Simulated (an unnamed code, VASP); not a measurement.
**CaF2: VASP beside the unnamed code**

POSCAR

```
CaF2
1.0
    0.0000000000      2.5127500000      2.6220000000
    2.5127500000      0.0000000000      2.6220000000
    2.5127500000      2.5127500000      0.0000000000
Ca F
1 2
Direct
    0.0000000000      0.0000000000      0.0000000000
    0.2500000000      0.2500000000      0.2500000000
    0.7500000000      0.7500000000      0.7500000000
```

File INCAR.step1:

```
SYSTEM = CaF2
ALGO = Normal ; EDIFF = 1E-4
ENCUT = 520 ; GGA = PE
ISMEAR = 0 ; LASPH = .TRUE.
LCHARG = .FALSE. ; LREAL = .FALSE.
LWAVE = .TRUE. ; NBANDS = 19
NELM = 60 ; PREC = Accurate
SIGMA = 0.05
```

Contents of INCAR.step2:

```
SYSTEM = CaF2
ALGO = Normal ; EDIFF = 1E-7
ENCUT = 520 ; ISIF = 2
ISMEAR = 0 ; ISTART = 1
LASPH = .TRUE. ; LCHARG = .FALSE.
LMIXTAU = .TRUE. ; LREAL = .FALSE.
LWAVE = .FALSE. ; METAGGA = R2SCAN
NBANDS = 19 ; NELM = 60
PREC = Accurate ; SIGMA = 0.05
```

File KPOINTS:

```
k-points
0
G
  8 8 8
  0 0 0
```

Input for the unnamed code:

```yaml
crystal:
  lattice:
    - [0.0, 2.51275, 2.622]
    - [2.51275, 0.0, 2.622]
    - [2.51275, 2.51275, 0.0]
  atoms:
    - { symbol: Ca, position: [0.0, 0.0, 0.0] }
    - { symbol: F, position: [0.25, 0.25, 0.25] }
    - { symbol: F, position: [0.75, 0.75, 0.75] }
basis:
  ecutwfc: 500
kpoints:
  mp_grid: { grid: [8, 8, 8] }
hamiltonian:
  xc: r2scan
scf:
  occupations: { method: gaussian, width: 0.05 }
output:
  forces: true
  stress: true
  eigenvalues: true
```

Change from the starting cell: strain -0.080 along x and y, -0.040 along z, atoms carried along.

Alike in both runs: task single point; functional r2SCAN; k mesh 8 × 8 × 8; occupations gaussian, width 0.05 eV; no spin polarisation.

|  | VASP | unnamed code |
| --- | --- | --- |
| version | VASP 6.6.1 | unnamed code |
| potentials or method | VASP PAW PBE potentials, release 64 (Ca_sv, F) | scalar-relativistic, plane waves, PAW |
| plane-wave cutoff (eV) | 520 | 500 |
| valence electrons in the cell | 24 | 24 |

|  | VASP | unnamed code | unnamed code less VASP |
| --- | --- | --- | --- |
| gap on the k mesh at the Fermi level (eV) | 9.07 | 9.09 | +0.024 |
| least direct gap on the mesh (eV) | 9.17 | 9.18 | +0.011 |
| pressure (GPa) | 28.8 | 27.0 | -1.78 |
| largest component of the traceless stress (GPa) | 4.12 | 4.24 | +0.117 |

Caveats: so large a pressure means that the cell lies far from this level's equilibrium, or that cutoff or potentials fall short (VASP); the potentials were made for another functional, which shifts forces and pressure (VASP). A k mesh can miss the band edges.
